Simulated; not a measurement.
How much do the gradients of TiSO5 depend on the method?

Cell: a refined structure from the COD, ions relaxed with PBE at fixed cell.

Space group Pnma (No. 62); a = 10.9530, b = 5.1520, c = 6.4260 Å.

```
site  Wyckoff  site symmetry       x       y       z
  Ti       4c            .m.  0.5547  0.2500  0.6620
   S       4c            .m.  0.8416  0.2500  0.4821
  O9       8d              1  0.8797  0.4873  0.3728
 O17       4c            .m.  0.7073  0.2500  0.4970
 O21       4c            .m.  0.8920  0.2500  0.6957
 O25       4a             -1  0.0000  0.0000  0.0000
```

One atom of each set is listed.

First run. The numbers come from a DFT calculation (PBE, plane waves and PAW, scalar-relativistic, 420 eV cutoff, Γ-centred 2×5×4 k-points, Fermi–Dirac smearing 0.02 eV).

```csv
site,V_zz (10²¹ V/m²),η
Ti,5.50,0.24
S,-0.16,0.60
O9,14.01,0.08
O17,13.95,0.12
O21,13.64,0.20
O25,-1.73,0.60
```

Second run. The same atoms and settings, except that the functional is r2SCAN and the cutoff is 500 eV.

Problem. What does the second run give?

Solution. 

```json
{"site": "Ti", "V_zz": "5.39", "η": "0.22", "change of V_zz": "-0.11"}
{"site": "S", "V_zz": "-0.15", "η": "0.58", "change of V_zz": "+0.01"}
{"site": "O9", "V_zz": "14.44", "η": "0.08", "change of V_zz": "+0.43"}
{"site": "O17", "V_zz": "14.38", "η": "0.12", "change of V_zz": "+0.43"}
{"site": "O21", "V_zz": "14.07", "η": "0.21", "change of V_zz": "+0.43"}
{"site": "O25", "V_zz": "-1.93", "η": "0.86", "change of V_zz": "-0.20"}
```

The largest change of V_zz is on O9, from 14.01 to 14.44. In per cent, |V_zz| changes by -2 on Ti, +3 to +12 on O (all sites that start above 0.5). Where |V_zz| stays above 0.1, η moves most on O25, from 0.60 to 0.86.

For the first run: At this cell the PBE pressure is 9 GPa, so with PBE the cell would grow if it were relaxed.
For the second run: The largest force is 0.6 eV/Å, so the atoms aren't at the calculated equilibrium and relaxing them would move these values.

Of two timed runs behind this (inputs of 28 atoms), the shorter took 89 s of wall time and the longer 3.4 min, on one thread of Intel Xeon 6975P-C (Granite Rapids). Launch command: `dft run input.yaml --threads 1 --pin off --max-ram 3072MiB --backend cpu --events-out ev --progress --plain --runs-dir out`. The hosts were shared, so the times are rough. The program was a development build.
